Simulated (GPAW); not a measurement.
Crystal: ZrC.

```
Zr C
1.0
     0.00000    2.36500    2.36500
     2.36500    0.00000    2.36500
     2.36500    2.36500    0.00000
Zr C
1 1
Direct
  0.50000 0.50000 0.50000
  0.00000 0.00000 0.00000
```

- Program: GPAW 26.7.0
- Task: relaxation of cell and atoms
- Functional: revPBE
- Dispersion: D4
- Potentials or basis: the program's PAW data sets (release 1.2.1) made for this functional
- Cutoff: 800 eV
- Basis: pw
- k mesh: 10 × 10 × 10
- Occupations: fermi-dirac, width 0.05 eV
- Spin: no spin polarisation

At the start: pressure -7.3 GPa; volume 13.23 Å³/atom.

Q: Where does the relaxation end?

A: Over 3 steps the energy falls by 10.1 meV/atom and the volume is 12.77 Å³/atom (-3.5 %); space group Fm-3m (No. 225, to 0.05 Å).

The path:
```
step  energy change (eV)  largest force (eV/Å)  pressure (GPa)  volume (Å³)
   1              0.0000                0.0000           -7.31        26.46
   2             -0.0124                0.0000           -4.70        26.12
   3             -0.0201                0.0000            0.18        25.54
```

Final structure:
```
CELL_PARAMETERS angstrom
0.00000 2.33727 2.33727
2.33727 0.00000 2.33727
2.33727 2.33727 0.00000
ATOMIC_POSITIONS crystal
Zr 0.50000 0.50000 0.50000
C 0.00000 0.00000 0.00000
```

Caveat: the real-space grid changes only in steps as the cell moves; pairwise dispersion overbinds metals, which lowers pressure and volume.

Run time: the revPBE+D4 cell relaxation behind this (2 atoms in its input) took 2 min of wall time on one thread of Arm Neoverse V2. The host was shared with other jobs, which can slow a run.
